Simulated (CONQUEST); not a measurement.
Runs of CONQUEST 1.3 on AgBr. Symmetry: Fm-3m, No. 225, cubic system. The conventional cell has a = 5.740 Å, b = 5.740 Å, c = 5.740 Å, α = 90.00°, β = 90.00°, γ = 90.00°. Ag (site symmetry m-3m) has 6 Br at 2.87 Å as nearest neighbours. Around Br (site symmetry m-3m) lie 6 Ag at 2.87 Å. 

```csv
task,level,potentials or basis,cell,k mesh,smearing,other keys,mesh quality,gap on the mesh (eV),pressure (GPa)
single point,BP86,"PseudoDojo NC PBE, DZP, multi-site functions of range 5 bohr, grid cutoff 120 Ha",volume scaled by 0.8,5 × 5 × 4,fermi-dirac 0.027 eV,-,not flagged,2.85,(a)
single point,LDA,"PseudoDojo NC LDA, DZP, grid cutoff 80 Ha",as given,5 × 5 × 4,fermi-dirac 0.05 eV,-,not flagged,0.69,-3.0
single point,B86bPBE,"PseudoDojo NC PBE, DZP, multi-site functions of range 8 bohr, grid cutoff 80 Ha",as given,5 × 5 × 4,methfessel-paxton of order 1 0.2 eV,-,not flagged,(c),4.2
single point,PBEsol,"PseudoDojo NC PBEsol, SZP, multi-site functions of range 6.5 bohr, grid cutoff 200 Ha",volume scaled by 1.25,5 × 5 × 3,fermi-dirac 0.05 eV,SC.MaxPulay = 2; SC.KerkerPreCondition = T; SC.AbsResidual = T,not flagged,(b),-5.9
single point,AM05,"PseudoDojo NC LDA, DZP, grid cutoff 120 Ha",edges of the box strained at random at fixed volume,4 × 4 × 3,fermi-dirac 0.027 eV,SC.KerkerPreCondition = T,not flagged,0.90,0.4
single point,PBE,"PseudoDojo NC PBE, DZP, grid cutoff 120 Ha","atoms moved at random, drawn with an rms of 0.05 Å",7 × 7 × 5,fermi-dirac 0.05 eV,-,not flagged,0.98,3.4
single point,PBE,"PseudoDojo NC PBE, DZP, grid cutoff 120 Ha",as given,7 × 7 × 5,fermi-dirac 0.05 eV,-,not flagged,0.98,3.3
```

Alike in all rows: no spin polarisation.

Problem. Fill in the values left out.

Solution. (a) 11.2; (b) 0.92; (c) 1.02.

Caveats: an odd mesh through Γ misses points on the zone boundary, where band edges often lie; the basis of atomic orbitals isn't converged, which shifts pressures, moduli and gaps; the run breaks the cell's symmetry a little (some runs); the potentials were made for another functional, which shifts forces and pressure (some runs); multi-site functions contract the basis, which raises the energy a little and makes forces and stress less exact (some runs); the box holds several primitive cells, so bands are folded and the points are those of the box's own zone (some runs); the atomic basis is small (some runs).

A k mesh can miss the band edges, and the runs leave out spin-orbit coupling on Ag, Br.

Wall time of the runs: LDA single point, 13 s; AM05 single point, 15 s; B86bPBE single point, 18 s; BP86 single point, 22 s; PBE single point (2 runs), 23 s each; PBEsol single point, 27 s. They ran on one thread of AMD EPYC 9R45 (Zen 5). Launch command: `Conquest`. Each time covers all that its run computed. The hosts were shared, so the times are rough.
